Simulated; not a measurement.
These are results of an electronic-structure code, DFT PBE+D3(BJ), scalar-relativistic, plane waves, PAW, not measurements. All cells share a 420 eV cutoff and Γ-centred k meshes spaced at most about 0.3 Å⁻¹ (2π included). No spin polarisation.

Each guess is relaxed in cell and atoms at zero pressure, on a coarse mesh first where it starts far from rest and then on a converged one. The steps can't lower the symmetry of the start, but it can rise. Energies are static (0 K, no zero-point motion).

Two unrelaxed guesses for SiO2:

A.

```xyz
6
Lattice="1.9754 -7.5600 0.0000 1.9754 7.5600 0.0000 0.0000 0.0000 3.9509" Properties=species:S:1:pos:R:3 pbc="T T T"
Si    1.9754   -5.6700    2.9632
Si    1.9754    5.6700    0.9877
O     1.9754   -5.6700    0.9877
O     1.9754    1.8900    2.9632
O     1.9754    5.6700    2.9632
O     1.9754   -1.8900    0.9877
```

B.

```xyz
3
Lattice="1.2698 0.7331 4.8863 -1.2698 0.7331 4.8863 0.0000 -1.4662 4.8863" Properties=species:S:1:pos:R:3 pbc="T T T"
Si    0.0000    0.0000   10.9957
O     0.0000    0.0000    0.0000
O     0.0000    0.0000    2.4464
```

**Question.** Which guess leads to the lower structure, and by how much?

**Answer.** A ends lower, by 0.81 eV/atom. A: Cmcm at 19.7 Å³/atom → Cmcm at 9.9 Å³/atom; B: R3m at 9.1 Å³/atom → R3m (3R molybdenite type) at 9.7 Å³/atom. Counting O atoms around Si (those within 1.25 times the shortest such distance or 1.15 times the sum of covalent radii), the end of A has Si 5 and the end of B has Si 6. End of A. Conventional cell: a = 2.884 Å, b = 11.541 Å, c = 3.561 Å. Si has 5 O at 1.65–1.82 Å; O on its first site has 3 Si at 1.74–1.82 Å; around O on its second site lie 2 Si at 1.65 Å. End of B. Conventional cell: a = 2.613 Å, c = 14.840 Å. Si has 6 O at 1.86 Å; O on its first site has 3 Si at 1.86 Å and 1 O at 2.17 Å; O on its second site has 3 Si at 1.86 Å and 1 O at 2.17 Å.

Shaken at random and relaxed again, the end of A came back. Shaken at random and relaxed again, the end of B falls into a cell with space group P-4m2 (No. 115), 0.80 eV/atom lower, so it is a saddle point or a shallow minimum. Neither end is the lowest form computed: that has space group P3_221 (No. 154), is reached from a cell as deposited in COD and lies 219 meV/atom below the better end. Some candidate types were left out of the draw beforehand, so a known form may be missing.
